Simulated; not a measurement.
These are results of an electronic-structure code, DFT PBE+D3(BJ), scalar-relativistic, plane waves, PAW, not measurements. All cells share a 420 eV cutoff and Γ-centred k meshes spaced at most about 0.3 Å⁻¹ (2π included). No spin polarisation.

All energies are static (0 K, no zero-point motion).

Compare these two cells of SiO2, each relaxed at this level.

A. Space group P-3m1 (No. 164), trigonal, a = 2.687 Å, c = 4.603 Å. Si has 6 O at 1.80 Å; O has 3 Si at 1.80 Å.

B. Space group Cmcm (No. 63), orthorhombic, a = 2.884 Å, b = 11.541 Å, c = 3.561 Å. Si is surrounded by 5 O at 1.65–1.82 Å; O on its first site is surrounded by 3 Si at 1.74–1.82 Å; O on its second site is surrounded by 2 Si at 1.65 Å.

Question: Which would you expect to be lower, and how large is the difference?

Answer: B is lower, by 53 meV/atom. A has the cadmium iodide type, space group P-3m1 (No. 164), 9.6 Å³/atom and a gap of 6.15 eV on its mesh; B has space group Cmcm (No. 63), 9.9 Å³/atom and a gap of 5.27 eV. Counting O atoms around Si (those within 1.25 times the shortest such distance or 1.15 times the sum of covalent radii), A has Si 6 and B has Si 5. Both come from invented guesses. Shaken at random and relaxed again, A came back. Shaken at random and relaxed again, B came back. The lowest form computed isn't among them: it has space group P3_221 (No. 154), 12.6 Å³/atom, is reached from a cell as deposited in COD and lies 219 meV/atom below the best shown. Checks on A: no imaginary mode on a 3×3×2 q mesh. Checks on B: no imaginary mode at Γ (other wave vectors untested).

Kohn–Sham gaps at this level usually fall short of measured ones. Some candidate types were left out of the draw beforehand, so a known form may be missing.
